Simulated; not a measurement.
YbS:

```
CELL_PARAMETERS angstrom
0.00000 2.83850 2.83850
2.83850 0.00000 2.83850
2.83850 2.83850 0.00000
ATOMIC_POSITIONS crystal
Yb 0.50000 0.50000 0.50000
S 0.00000 0.00000 0.00000
```

- Program: an electronic-structure code
- Task: relaxation of cell and atoms
- Functional: PBE
- Dispersion: D3(BJ)
- Potentials or basis: built-in PAW
- Cutoff: 420 eV (not typed: the program's choice for these potentials)
- k mesh: 8 × 8 × 8
- Occupations: fermi-dirac, width 0.05 eV
- Spin: collinear spin, ferromagnetic start
- Starting moments: [1.0, 0.0] μB

At the start: volume 22.87 Å³/atom.

Question: How do energy, volume and symmetry change on relaxing?

Answer: It ends after 7 steps and the volume is 20.71 Å³/atom (-9.5 %); space group Fm-3m (No. 225, to 0.05 Å); moment 0.00 μB per cell.

The path:
```csv
step,energy change (eV),largest force (eV/Å),volume (Å³)
1,0.0000,0.0000,45.74
2,-0.0607,0.0000,39.47
3,-0.0811,0.0000,41.77
4,-0.0818,0.0000,41.45
5,-0.0810,0.0000,41.45
6,-0.0810,0.0000,41.41
7,-0.0810,0.0000,41.41
```

Final structure:
```
CELL_PARAMETERS angstrom
0.00000 2.74595 2.74595
2.74595 0.00000 2.74595
2.74595 2.74595 0.00000
ATOMIC_POSITIONS crystal
Yb 0.50000 0.50000 0.50000
S 0.00000 0.00000 0.00000
```

Caveat: the plane-wave basis is chosen anew once the cell has moved, so the energies of steps on either side of that aren't comparable; without U or exact exchange the f levels are misplaced, which can shift volumes; the starting moments weren't kept.

The PBE+D3(BJ) cell relaxation behind this (2 atoms in its input) took 11 s of wall time on 2 threads of Arm Neoverse V2, with a peak memory of 0.36 GiB. The command was `dft run input.yaml --threads 2 --pin off --max-ram 5120MiB --backend cpu --events-out ev --progress --plain --runs-dir out`. The host was shared with other jobs. The program was a development build.
